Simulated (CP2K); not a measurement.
**In3Cu: equation of state with LDA**

The system is In3Cu.

```
In Cu
1.0
     4.48277    0.00000    0.00000
     0.00000    4.48277    0.00000
     0.00000    0.00000    4.48277
In Cu
3 1
Direct
  0.50000 0.50000 0.00000
  0.50000 0.00000 0.50000
  0.00000 0.50000 0.50000
  0.00000 0.00000 0.00000
```

The cell comes from a database or a generator and needn't be the stable form of this composition.

```
Program                             : CP2K 2026.2
Task                                : equation of state
Functional                          : LDA
Potentials or basis                 : GTH_POTENTIALS In GTH-PADE-q13, Cu GTH-PADE-q11; TZVP-MOLOPT-PBE-GTH basis
Density cutoff                      : 6123 eV
k mesh                              : 6 × 6 × 6
Occupations                         : fermi-dirac, width 0.0259 eV
Spin                                : no spin polarisation
SCF solver                          : diagonalisation with k points
Quickstep method                    : GPW
EPS_DEFAULT                         : 1.0E-9
EPS_SCF                             : 1.0E-6
MAX_SCF                             : 100
SCF_GUESS                           : ATOMIC
k points reduced by the point group : yes
Mesh centred on Gamma               : yes
CHOLESKY                            : OFF
EPS_EIGVAL                          : 1.0E-7
MIXING METHOD                       : BROYDEN_MIXING
MIXING ALPHA                        : 0.4
NBUFFER                             : 8
NGRIDS                              : 5
Basis sets                          : In TZVP-MOLOPT-PBE-GTH-q13, Cu TZVP-MOLOPT-PBE-GTH-q11
Potentials                          : In GTH-PADE-q13 of GTH_POTENTIALS, Cu GTH-PADE-q11 of GTH_POTENTIALS
ADDED_MOS                           : [17]
REL_CUTOFF (Ry)                     : 60 Ry
MIXING BETA (1/bohr)                : 1.5 1/bohr
CUTOFF of the grids                 : 450 Ry
```

```
Equilibrium volume : 20.62 Å³/atom (rough: see the caveat)
Bulk modulus       : 67 GPa (rough)
```

Energy against volume, from the lowest point:
| volume (Å³/atom) | energy (meV/atom) |
| --- | --- |
| 21.169 | 0.00 |
| 21.620 | 6.30 |
| 22.070 | 15.61 |
| 22.521 | 27.53 |
| 22.971 | 41.75 |
| 23.421 | 57.94 |
| 23.872 | 75.77 |

All runs of the series together: 11 min on 3 threads of Arm Neoverse N1, with other jobs on the host.

Caveat: the minimum lies near or beyond the end of the volumes run; the basis of atomic orbitals isn't converged, which shifts pressures, moduli and gaps.
